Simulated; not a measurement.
GdIn:

```
Gd In
1.0
     3.83000    0.00000    0.00000
     0.00000    3.83000    0.00000
     0.00000    0.00000    3.83000
Gd In
1 1
Direct
  0.00000 0.00000 0.00000
  0.50000 0.50000 0.50000
```

```yaml
Program: an electronic-structure code
Task: single point
Functional: PBE
Potentials_or_basis: built-in PAW
Cutoff: "420 eV (not typed: the program's choice for these potentials)"
k_mesh: 7 × 7 × 7
Occupations: fermi-dirac, width 0.05 eV
Spin: collinear spin, ferromagnetic start
Starting_moments: "[7.0, 0.0] μB"
```

On this cell: pressure -0.8 GPa; largest force zero by symmetry; net moment 7.16 μB per cell; site moments Gd +7.05; In -0.05 μB; band gap on the k mesh none (metal or under the smearing width).

The same run follows on a disturbed copy (atoms moved at random, drawn with an rms of 0.05 Å):

```
CELL_PARAMETERS angstrom
3.83000 0.00000 0.00000
0.00000 3.83000 0.00000
0.00000 0.00000 3.83000
ATOMIC_POSITIONS crystal
Gd 0.99740 0.00520 0.98933
In 0.50760 0.50248 0.49616
```

What does the disturbed cell give?

The energy (extrapolated to zero smearing) moves by +1.5 meV/atom; pressure -0.7 GPa; largest force 0.127 eV/Å; net moment 7.16 μB per cell; site moments Gd +7.04; In -0.04 μB; band gap on the k mesh none (metal or under the smearing width).

Forces in eV/Å, atoms in the order of the input:
```
Gd   0.103 -0.028  0.069
In  -0.103  0.028 -0.069
```

Caveats: spin-orbit coupling is left out, which moves the levels of the heavy elements; without U or exact exchange the f levels are misplaced, which can shift volumes.

Of two timed runs behind this (PBE single point; inputs of 2 atoms), the shorter took 4.7 s of wall time and the longer 38 s, on 2 threads of Intel Xeon at 2.7 GHz. Launch command: `dft run input.yaml --threads 2 --pin off --max-ram 5120MiB --backend cpu --events-out ev --progress --plain --runs-dir out`. The hosts were shared, and the program was a development build.
